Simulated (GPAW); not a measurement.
# HfS2 (P-3m1) in GPAW: further runs

Runs on HfS2. Level: PBEsol+U. Tasks: band structure.

All numbers are computed with GPAW 26.7.0; they aren't measurements. Logs are shortened: lines on timing, memory, paths and dates and some standing lists are left out, and cuts for length are marked. The log counts tension as positive stress, the text compression.

**Measured values to compare with.**

From “Stress-Tuned Optical Transitions in Layered 1T-MX2 (M= Hf, Zr, Sn; X= S, Se) Crystals”, 2022, arxiv:2210.12074, for a bulk crystal of HfS2: band gap 1.96 eV (indirect).

“Stress-Tuned Optical Transitions in Layered 1T-MX2 (M=Hf, Zr, Sn; X=S, Se) Crystals”, 2022, pmc:9565717 quotes, for a bulk crystal of HfS2: band gap 1.96 eV (indirect).

The results are compared with them further down.

## 1. The structure

The structure is trigonal, space group P-3m1 (No. 164). The conventional cell has a = 3.640 Å, b = 3.640 Å, c = 6.056 Å, α = 90.00°, β = 90.00°, γ = 120.00°. Around Hf (site symmetry -3m) lie 6 S at 2.54 Å. S (site symmetry 3m) has 3 Hf at 2.54 Å as nearest neighbours.

The cell is a database's computed one.

## 2. Band structure, PBEsol+U

Input file run.py:

```python
from ase import Atoms
from ase.dft.bandgap import bandgap
from ase.io import write
from ase.units import GPa
from gpaw import GPAW, PW, setup_paths

setup_paths.insert(0, '.')

atoms = Atoms(['Hf', 'S', 'S'],
              cell=[[3.63966418, 0.0, 0.0],
                    [-1.81983209, 3.1520416411, 0.0],
                    [0.0, 0.0, 6.05556247]],
              scaled_positions=[[0.0, 0.0, 0.0],
                                [0.3333333333, 0.6666666667, 0.23604795],
                                [0.6666666667, 0.3333333333, 0.76395205]],
              pbc=True)

calc = GPAW(mode=PW(600),
            xc='PBEsol',
            kpts={'size': (8, 8, 5), 'gamma': True},
            occupations={'name': 'fermi-dirac', 'width': 0.05},
            setups={'Hf': ':d,2.0'},
            nbands=24,
            convergence={'density': 1e-05, 'energy': 1e-05},
            maxiter=150,
            txt='gpaw.txt')
atoms.calc = calc
energy = atoms.get_potential_energy()
forces = atoms.get_forces()
stress = atoms.get_stress()
calc.write('gs.gpw')
write('result.traj', atoms)
print(f'Energy: {energy:.6f} eV')
print('Forces (eV/A):')
print(forces.round(4))
print('Stress (GPa):', (stress / GPa).round(3))
print('Fermi level:', round(calc.get_fermi_level(), 4), 'eV')
print(f'Gap: {bandgap(calc)[0]:.4f} eV, direct: {bandgap(calc, direct=True)[0]:.4f} eV')

path = atoms.cell.bandpath('GMKGALHA,LM,KH', npoints=80, eps=1e-4)
bs_calc = calc.fixed_density(kpts=path, symmetry='off', nbands=38,
                             convergence={'bands': 'CBM+6.0', 'eigenstates': 1e-6}, txt='bands.txt')
bs = bs_calc.band_structure()
bs.write('bs.json')
print(f'Gap on the path: {bandgap(bs_calc)[0]:.4f} eV')
```

Potentials or basis: PAW data sets generated in the run's folder for this functional, pw.

On the command line:

```console
> gpaw-setup -f PBEsol Hf S
> OMP_NUM_THREADS=1 python run.py
```

gpaw.txt:

```text
__  _  _
 | _ |_)|_||  |
 |__||  | ||/\| - 26.7.0

Input parameters:
  mode=PW(ecut=600.0),
  convergence={'density': 1e-05, 'energy': 1e-05},
  kpts=MonkhorstPack(size=(8, 8, 5), gamma=True),
  maxiter=150,
  nbands=24,
  occupations=Occupations(name='fermi-dirac', width=0.05),
  setups={'Hf': ':d,2.0'},
  xc=XC(name='PBEsol')

Diagonalizing LCAO Hamiltonian
Converting LCAO to pw mode

            S

        S

       Hf

Atoms  # Å, Bohr magnetons
|   | symbol |         x |        y |        z |    initial magnetic moments |
|---|--------|-----------|----------|----------|-----------------------------|
| 0 |     Hf |  0.000000 | 0.000000 | 0.000000 | ( 0.0000,  0.0000,  0.0000) |
| 1 |      S | -0.000000 | 2.101361 | 1.429403 | ( 0.0000,  0.0000,  0.0000) |
| 2 |      S |  1.819832 | 1.050681 | 4.626159 | ( 0.0000,  0.0000,  0.0000) |

Unit cell  # Å
| periodic |         x |        y |        z |  lengths |     angles |
|----------|-----------|----------|----------|----------|------------|
|      yes |  3.639664 | 0.000000 | 0.000000 | 3.639664 |  90.000000 |
|      yes | -1.819832 | 3.152042 | 0.000000 | 3.639664 |  90.000000 |
|      yes |  0.000000 | 0.000000 | 6.055562 | 6.055562 | 120.000000 |

Number of symmetries: 12
Symmetry operations  # r_c * U_cc + t_c -> r_c
|    | kind |            matrix            |
|----|------|------------------------------|
|  0 |  σ   |  1, 1, 0,  0,-1, 0,  0, 0, 1 |
|  1 |  S6  |  1, 1, 0, -1, 0, 0,  0, 0,-1 |
|  2 |  E   |  1, 0, 0,  0, 1, 0,  0, 0, 1 |
|  3 |  C2  |  1, 0, 0, -1,-1, 0,  0, 0,-1 |
|  4 |  C2  |  0, 1, 0,  1, 0, 0,  0, 0,-1 |
|  5 |  C3  |  0, 1, 0, -1,-1, 0,  0, 0, 1 |
|  6 |  S6  |  0,-1, 0,  1, 1, 0,  0, 0,-1 |
|  7 |  σ   |  0,-1, 0, -1, 0, 0,  0, 0, 1 |
|  8 |  σ   | -1, 0, 0,  1, 1, 0,  0, 0, 1 |
|  9 |  i   | -1, 0, 0,  0,-1, 0,  0, 0,-1 |
| 10 |  C3  | -1,-1, 0,  1, 0, 0,  0, 0, 1 |
| 11 |  C2  | -1,-1, 0,  0, 1, 0,  0, 0,-1 |

BZ-sampling:
  Number of BZ points: 320
  Number of IBZ points: 40

  Monkhorst-Pack size: [8, 8, 5]
  Monkhorst-Pack shift: [0.0625, 0.0625, 0.0]

K-points  # in reciprocal-cell coordinates
|     |                                coordinates |     weight |
|-----|--------------------------------------------|------------|
|   0 | (  0.00000000,   0.00000000,   0.00000000) | 0.00312500 |
|   1 | (  0.00000000,   0.00000000,   0.20000000) | 0.00625000 |
|   2 | (  0.00000000,   0.00000000,   0.40000000) | 0.00625000 |
|   3 | (  0.12500000,   0.00000000,  -0.40000000) | 0.01875000 |
|   4 | (  0.12500000,   0.00000000,  -0.20000000) | 0.01875000 |
|   5 | (  0.12500000,   0.00000000,   0.00000000) | 0.01875000 |
|   6 | (  0.12500000,   0.00000000,   0.20000000) | 0.01875000 |
|   7 | (  0.12500000,   0.00000000,   0.40000000) | 0.01875000 |
|   8 | (  0.25000000,  -0.12500000,   0.00000000) | 0.01875000 |
|   9 | (  0.25000000,  -0.12500000,   0.20000000) | 0.03750000 |
| ... |                                            |            |
|  39 | (  0.50000000,   0.50000000,   0.40000000) | 0.01875000 |

Plane wave coefficients: 2346
Cutoff: 600.0 eV

Spin-components: 1 (collinear spins)
Bands:           24
Projectors:      16
Spin-degeneracy: 2
Datatype:        complex128

Parallelization:
  kpt:    1
  domain: 1
  band:   1

Density:
  Valence electrons: 24.0
  Components: 1
  Grid points: [21 21 35]
  Charge: 0.0  # |e|

Potential:
  Grid points: [21 21 35]

species:
  Hf:
    name:    Hafnium
    Z:       72.0
    valence: 12
    core:    60
    charge:  0.0  # [|e|]
    Hubbard: {U: 2.0,  # eV
              l: 2,
              scale: True}
    compensation charges:
      type: gauss
      rc: 0.41  # [Å]
      lmax: 2
    cutoffs:
      filter: 2.36  # [Å]
      core: 4.02  # [Å]
    projectors
    | kind |    occ | energy [eV] | rcut [Å] |
    |------|--------|-------------|----------|
    |   5s |  2.000 |     -66.855 |    1.397 |
    |   6s |  2.000 |      -5.120 |    1.397 |
    |   5p |  6.000 |     -35.615 |    1.307 |
    |   6p |  0.000 |      -1.375 |    1.307 |
    |   5d |  2.000 |      -2.724 |    1.334 |
    |    d |        |      24.487 |    1.334 |

    Using partial waves for Hf as LCAO basis

  S:
    name:    Sulfur
    Z:       16.0
    valence: 6
    core:    10
    charge:  0.0  # [|e|]
    compensation charges:
      type: gauss
      rc: 0.24  # [Å]
      lmax: 2
    cutoffs:
      filter: 1.77  # [Å]
      core: 1.66  # [Å]
    projectors
    | kind |    occ | energy [eV] | rcut [Å] |
    |------|--------|-------------|----------|
    |   3s |  2.000 |     -17.192 |    0.974 |
    |   3p |  4.000 |      -6.978 |    0.979 |
    |    s |        |      10.020 |    0.974 |
    |    p |        |      20.234 |    0.979 |
    |    d |        |       0.000 |    0.900 |

    Using partial waves for S as LCAO basis

Reference energy: -431442.773977  # eV

eigensolver:
  PPCG
  Converge bands: occupied
  niter=2

density mixing:
  MSR1-Mixer
  Pratt-step length: 0.05
  Maximum mixing coefficient: 0.75
  Old densities: 10
  SVD Regularization: 0.005
  Good broyden scale: 1.0
  Trust region scale: 1.0
  Backstep threshold: 4.0
  History deletion threshold: 6.0
  Fourier metric: weight=20.0, sigma=0.015

occupation numbers:
  Fermi-Dirac:
    width: 0.0500  # eV

poisson solver:
  ecut: 4800.0  # eV

xc functional:
  name: PBEsol with 2 nearest neighbor stencil

convergence criteria:
- Maximum integral of absolute [dens]ity change: 1e-05 electrons / valence electron
- Maximum [total energy] change in last 3 cyles: 1e-05 eV / valence electron
- Maximum integral of absolute [eigenst]ate change: 4e-08 eV^2 / valence electron
maximum number of iterations: 150

SCF iterations
|iter     | |      energy | eigst |  dens |
|---------|-|-------------|-------|-------|
|iter:   1| |  -21.055721 | -0.04 |       |
|iter:   2| |  -20.822479 | -1.90 | -1.00 |
|iter:   3| |  -20.054701 | -1.23 | -1.04 |
|iter:   4| |  -20.065396 | -2.57 | -1.59 |
|iter:   5| |  -20.065686 | -3.28 | -1.83 |
|iter:   6| |  -20.067262 | -3.81 | -2.10 |
|iter:   7| |  -20.067311 | -5.42 | -3.21 |
|iter:   8| |  -20.067321c| -6.67 | -3.70 |
|iter:   9| |  -20.067322c| -7.66c| -4.33 |
|iter:  10| |  -20.067322c| -8.79c| -5.27c|

Converged in 10 steps
Energy contributions relative to reference atoms: (reference = -431442.773977)

Energy contributions:
  Kinetic:          18.507674
  Coulomb:         -21.532051
  Zero:             -0.194710
  External:          0.000000
  Xc:              -16.848234
  Entropy:          -0.000000
  Spinorbit:         0.000000
  ----------------------------
  Free energy:     -20.067322
  Extrapolated:    -20.067322

dipole moment: (-6.629824, -11.483192, -22.060999)  # |e|*Ang

Fermi level: 5.546
Eigenvalues  # (at kpt = [0.000, 0.000, 0.000])
| band index |      eig [eV] | occ [0-2] |
|------------|---------------|-----------|
|          0 |       -57.534 |     2.000 |
|        ... |               |           |
|          4 |        -8.212 |     2.000 |
|          5 |        -6.513 |     2.000 |
|          6 |         0.268 |     2.000 |
|          7 |         2.104 |     2.000 |
|          8 |         2.104 |     2.000 |
|          9 |         4.758 |     2.000 |
[... 8 lines left out ...]
|         18 |        10.487 |     0.000 |
|         19 |        14.244 |     0.000 |
|        ... |               |           |
|         23 |        18.928 |     0.000 |

Gap: 1.444 eV
Transition (v -> c):
  (s=0, k=5, n=11, [0.12, 0.00, 0.00]) -> (s=0, k=39, n=12, [0.50, 0.50, 0.40])
Direct/indirect transitions are different
Direct gap: 2.201 eV
Transition at: (s=0, k=12, n=11, [0.25, 0.00, -0.20])

Forces  # eV/Ang
|       x |        y |        z |
|---------|----------|----------|
| 0.00000 |  0.00000 |  0.00000 |  # Hf   0
| 0.00000 |  0.00000 |  0.26658 |  # S    1
| 0.00000 | -0.00000 | -0.26658 |  # S    2

Stress tensor  # eV/Ang^3
|         x |         y |         z |
|-----------|-----------|-----------|
| -0.006127 |  0.000000 |  0.000000 |
|  0.000000 | -0.006127 | -0.000000 |
|  0.000000 | -0.000000 | -0.009950 |

# Writing to gs.gpw (mode='')
```

It took 4.2 min on 1 thread of Intel Xeon at 2.50GHz (Skylake/Cascade Lake), shared host; peak memory 0.39 GiB.

What came out:

```yaml
Free_energy: -20.0673 eV
Pressure: 1.2 GPa
Largest_force: 0.267 eV/Å
Band_gap_on_the_k_mesh: 1.44 eV, indirect (least direct gap 2.20 eV)
Band_gap_along_the_path: 1.43 eV, indirect (least direct gap 2.27 eV)
```

Forces in eV/Å, atoms in the order of the input:
```
Hf   0.000  0.000  0.000
S    0.000  0.000  0.267
S    0.000  0.000 -0.267
```

Stress tensor (GPa, compression positive):
```
0.98 0.00 0.00
0.00 0.98 0.00
0.00 0.00 1.59
```

Levels at the corners of the path, in eV from the valence-band top:
```csv
point,band 8,band 9,band 10,band 11,band 12,band 13,band 14,band 15,band 16,band 17
Γ,-2.72,-2.72,-0.07,-0.05,-0.05,2.41,2.41,3.05,5.29,5.63
M,-2.95,-2.41,-2.33,-1.79,-1.29,1.54,4.45,4.57,6.42,6.44
K,-3.48,-3.48,-2.02,-2.02,-1.69,2.96,4.10,4.10,5.76,5.76
Γ,-2.72,-2.72,-0.07,-0.05,-0.05,2.41,2.41,3.05,5.29,5.63
A,-2.70,-2.70,-1.65,-0.14,-0.14,2.38,2.38,3.24,5.95,5.95
L,-3.41,-2.52,-2.23,-1.12,-0.93,1.43,4.53,4.54,5.64,6.19
H,-3.64,-3.64,-2.10,-1.73,-1.73,3.20,3.80,3.80,6.23,6.23
A,-2.70,-2.70,-1.65,-0.14,-0.14,2.38,2.38,3.24,5.95,5.95
L,-3.41,-2.52,-2.23,-1.12,-0.93,1.43,4.53,4.54,5.64,6.19
M,-2.95,-2.41,-2.33,-1.79,-1.29,1.54,4.45,4.57,6.42,6.44
K,-3.48,-3.48,-2.02,-2.02,-1.69,2.96,4.10,4.10,5.76,5.76
H,-3.64,-3.64,-2.10,-1.73,-1.73,3.20,3.80,3.80,6.23,6.23
```

Caveat: spin-orbit coupling is left out, which moves the levels of the heavy elements; this functional lacks dispersion, which binds the layers, so the pressure and a relaxed spacing across them are unreliable.

## 3. Band structure, PBEsol+U

run.py, as its differences from that of step 2:

```diff
@@ -21,3 +21,3 @@
             occupations={'name': 'fermi-dirac', 'width': 0.05},
-            setups={'Hf': ':d,2.0'},
+            setups={'Hf': ':d,3.0'},
             nbands=24,
```

Potentials or basis: PAW data sets generated in the run's folder for this functional, pw.

On the command line:

```console
> gpaw-setup -f PBEsol Hf S
> OMP_NUM_THREADS=1 python run.py
```

Run time: 3.8 min. Hardware: 1 thread of Intel Xeon at 2.50GHz (Skylake/Cascade Lake), shared host; peak memory 0.39 GiB.

The run converged. Its results:

| Item | Value |
| --- | --- |
| Free energy | -19.3674 eV |
| Pressure | 2.5 GPa |
| Largest force | 0.395 eV/Å |
| Band gap on the k mesh | 1.62 eV, indirect (least direct gap 2.40 eV) |
| Band gap along the path | 1.60 eV, indirect (least direct gap 2.46 eV) |

Forces in eV/Å, atoms in the order of the input:
```
Hf   0.000  0.000  0.000
S    0.000  0.000  0.395
S    0.000  0.000 -0.395
```

Stress tensor (GPa, compression positive):
```
2.43 0.00 0.00
0.00 2.43 0.00
0.00 0.00 2.51
```

Levels at the corners of the path, in eV from the valence-band top:
```
point  band 10  band 11  band 12  band 13  band 14  band 15
    Γ    -0.07    -0.06    -0.06     2.67     2.67     3.28
    M    -2.29    -1.80    -1.31     1.70     4.67     4.89
    K    -2.01    -2.01    -1.71     3.19     4.32     4.32
    Γ    -0.07    -0.06    -0.06     2.67     2.67     3.28
    A    -1.65    -0.15    -0.15     2.63     2.63     3.43
    L    -2.20    -1.14    -0.94     1.60     4.78     4.83
    H    -2.12    -1.72    -1.72     3.47     4.03     4.03
    A    -1.65    -0.15    -0.15     2.63     2.63     3.43
    L    -2.20    -1.14    -0.94     1.60     4.78     4.83
    M    -2.29    -1.80    -1.31     1.70     4.67     4.89
    K    -2.01    -2.01    -1.71     3.19     4.32     4.32
    H    -2.12    -1.72    -1.72     3.47     4.03     4.03
```

Caveat: spin-orbit coupling is left out, which moves the levels of the heavy elements; this functional lacks dispersion, which binds the layers, so the pressure and a relaxed spacing across them are unreliable.

[end of part 1 of 3]
